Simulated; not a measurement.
Crystal: Th.

```
Th
1.0
    -2.01985    2.04172    2.04152
     2.02612   -2.04517    2.05125
     2.07246    2.09778   -2.04498
Th
1
Direct
  0.99363 0.00722 0.99727
```

The cell isn't the ideal one: cell strained at random at fixed volume.

Base run:

```yaml
Program: an electronic-structure code
Functional: PBE
Potentials_or_basis: all-electron LAPW, scalar-relativistic
Cutoff: 134 eV (chosen from the basis error)
Basis_error_allowed: 0.001 eV/atom
k_mesh: 9 × 9 × 9
Occupations: gaussian, width 0.02 eV
Spin: no spin polarisation
```

Its results: pressure -3.5 GPa.

Problem. The run is repeated on the same cell with these changes: functional from PBE to PBEsol; occupations from gaussian, width 0.02 eV to methfessel-paxton, width 0.1 eV. What comes out?

Solution. Pressure -6.3 GPa.

Wall-clock times: PBE single point, 12 s; PBEsol band structure, 13 s. They ran on 2 threads of Arm Neoverse V2. This isn't a like-for-like benchmark. The hosts were shared, and the program was a development build.
